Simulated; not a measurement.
# How much does the functional matter for the cell of LaTe?

The starting cell, a database entry at a slightly rescaled volume:

```yaml
crystal:
  lattice:
    - [0.00000, 3.20019, 3.20019]
    - [3.20019, 0.00000, 3.20019]
    - [3.20019, 3.20019, 0.00000]
  atoms:
    - { symbol: La, position: [0.00000, 0.00000, 0.00000] }
    - { symbol: Te, position: [0.50000, 0.50000, 0.50000] }
```

Atoms and cell were relaxed at zero pressure with plane-wave PAW DFT (one set of PAW datasets, made under PBE, for all functionals; 420 eV, r2SCAN 500 eV; 9×9×9 Γ-centred mesh, fermi-dirac occupations of width 0.100 eV; no spin polarisation, no spin-orbit coupling, no dispersion correction), keeping the symmetry (Fm-3m, No. 225).

Problem. How do the functionals compare?

Solution. The relaxed conventional cells:

```json
{"functional": "LDA", "a (Å)": "6.345", "volume (Å³/atom)": "31.94", "formation energy (eV/atom)": "-1.619"}
{"functional": "PBEsol", "a (Å)": "6.392", "volume (Å³/atom)": "32.65", "formation energy (eV/atom)": "-1.605"}
{"functional": "PBE", "a (Å)": "6.489", "volume (Å³/atom)": "34.16", "formation energy (eV/atom)": "-1.592"}
{"functional": "r2SCAN", "a (Å)": "6.496", "volume (Å³/atom)": "34.26", "formation energy (eV/atom)": "-1.839"}
```

LDA gives the smallest volume and r2SCAN the largest, 7.3 % more. PBEsol lies 2.2 % and r2SCAN 7.3 % over LDA. The formation energies span 0.25 eV an atom, lowest under r2SCAN.

Caveats: each relaxation keeps the start's symmetry, so a distorted cell may lie lower; computed cells are at 0 K with fixed nuclei; no spin-orbit coupling, which moves formation energies of heavy elements; formation energies are at zero smearing against the elements' usual phases under the same functional, gases as free molecules, uncorrected.

Timing: 5 timed runs behind this (inputs of 2 atoms) needed 3.5 to 10 s of wall time each (median 4.7 s), on 2 threads of Intel Xeon 6975P-C (Granite Rapids). Launch command: `dft run input.yaml --threads 2 --pin off --max-ram 5632MiB --backend cpu --events-out ev --progress --plain --runs-dir out`. The hosts were shared, so the times are rough. The program was a development build.
